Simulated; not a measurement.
## Li5SbO5: do the settings matter for the field gradients?

Cell: a COD entry, its atoms then relaxed with r2SCAN in this cell.

```cif
data_Li5SbO5
_symmetry_space_group_name_H-M 'C2/m'
_symmetry_Int_Tables_number 12
_cell_length_a 9.7240
_cell_length_b 3.9840
_cell_length_c 5.7920
_cell_angle_alpha 90.000
_cell_angle_beta 109.040
_cell_angle_gamma 90.000
loop_
_atom_site_label
_atom_site_type_symbol
_atom_site_symmetry_multiplicity
_atom_site_Wyckoff_symbol
_atom_site_fract_x
_atom_site_fract_y
_atom_site_fract_z
Li1 Li 4 i 0.3101 0.0000 0.1406
Li3 Li 2 c 0.0000 0.0000 0.5000
Li4 Li 4 i 0.2859 0.0000 0.6552
Sb Sb 2 a 0.0000 0.0000 0.0000
O7 O 4 i 0.1440 0.0000 0.8262
O9 O 4 i 0.1570 0.0000 0.3176
O11 O 2 b 0.5000 0.0000 0.0000
```

One atom of each set is listed; the run and its k-mesh use a cell of 11 atoms with edges of 5.25, 5.25, 5.79 Å.

Reference run. Level of theory: DFT, r2SCAN, plane waves and PAW, scalar-relativistic, 500 eV cutoff, Γ-centred 6×6×4 k-points, Fermi–Dirac smearing 0.02 eV.

**Question.** The input is changed as follows: `scf.mixing.algorithm`: not typed → anderson; `scf.mixing.beta`: not typed → 0.5. What happens to V_zz (10²¹ V/m²) and η?

**Answer.** 

```tsv
site	V_zz reference	η reference	V_zz changed	η changed
Li1	-0.14	0.71	-0.14	0.71
Li3	0.46	0.44	0.46	0.44
Li4	-0.13	0.65	-0.13	0.65
Sb	15.12	0.15	15.12	0.15
O7	7.49	0.13	7.49	0.13
O9	7.86	0.04	7.86	0.04
O11	10.93	0.10	10.93	0.10
```

All printed values agree. Mixing, solver and start steer the path to self-consistency, not the state that is reached here.

On the reference run: Without spin–orbit coupling (the program notes it for Sb) the gradients can shift by some per cent, and by up to a factor of two, as the program warns. With these PAW files V_zz is typically within 2 to 3 % of all-electron values, but misses above 10 % occur on Li, Sb.

Of two timed runs behind this (inputs of 11 atoms), the shorter took 18 s of wall time and the longer 57 s, on one thread of Intel Xeon 6975P-C (Granite Rapids). Launch command: `dft run input.yaml --threads 1 --pin off --max-ram 3072MiB --backend cpu --events-out ev --progress --plain --runs-dir out`. The hosts were shared, so the times are rough. The program was a development build.
